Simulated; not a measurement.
Set up this calculation, as the native input.

- Task: single point
- Functional: PBEsol
- Potentials or basis: all-electron LAPW, scalar-relativistic
- Cutoff: 549 eV (chosen from the basis error)
- Basis error allowed: 0.001 eV/atom
- k mesh: 8 × 8 × 8
- Occupations: fermi-dirac, width 0.05 eV
- Spin: collinear spin, ferromagnetic start
- Starting moments: [0.0, 1.0, 0.0, 0.0] μB

The system is LuNiC2.

```
Lu Ni C
1.0
     3.44770    0.00000    0.00000
     0.00000    2.22836    2.95700
     0.00000   -2.22836    2.95700
Lu Ni C
1 1 2
Direct
  0.99549 0.99818 0.99903
  0.49866 0.37728 0.39891
  0.50260 0.54190 0.83694
  0.49052 0.87024 0.54322
```

The cell is a database's computed one.

The cell isn't the ideal one: atoms moved at random, drawn with an rms of 0.05 Å.

These files were run (other wordings do the same):

input.yaml

```yaml
crystal:
  lattice:
    - [3.44770319, 0.0, 0.0]
    - [0.0, 2.22836484, 2.95699915]
    - [0.0, -2.22836484, 2.95699915]
  atoms:
    - { symbol: Lu, position: [-0.004505, 0.998183, 0.999028] }
    - { symbol: Ni, position: [0.498663, 0.377281, 0.398908], spin: 1.0 }
    - { symbol: C, position: [0.502597, 0.541899, 0.836939] }
    - { symbol: C, position: [0.490518, 0.870236, 0.54322] }
kpoints:
  mp_grid: { grid: [8, 8, 8] }
scf:
  occupations: { method: fermi_dirac, width: 0.05 }
hamiltonian:
  xc: pbesol
  pseudopotentials: { kind: all_electron, lapw: { basis_error: 0.001 } }
magnetization:
  spin_polarized: true
output:
  forces: true
  stress: true
  eigenvalues: true
  populations: true
```

Potentials or basis: all-electron LAPW, scalar-relativistic.

Launch:

```console
$ dft run input.yaml --threads 4 --pin off --max-ram 12288MiB --backend cpu --events-out ev --progress --plain --runs-dir out
```

Results of the run:

```
Pressure               : -1.5 GPa
Largest force          : 2.096 eV/Å
Band gap on the k mesh : none (metal or under the smearing width)
Net moment             : 0.00 μB per cell
Absolute moment        : 0.00 μB per cell
Loewdin charges        : Lu +0.39; Ni +0.84; C -0.52 e
```

Caveat: spin-orbit coupling is left out, which moves the levels of the heavy elements; the starting moments weren't kept.

Wall time 7.7 min on 4 threads of Arm Neoverse V2, on a shared host, peak memory 3.2 GiB.
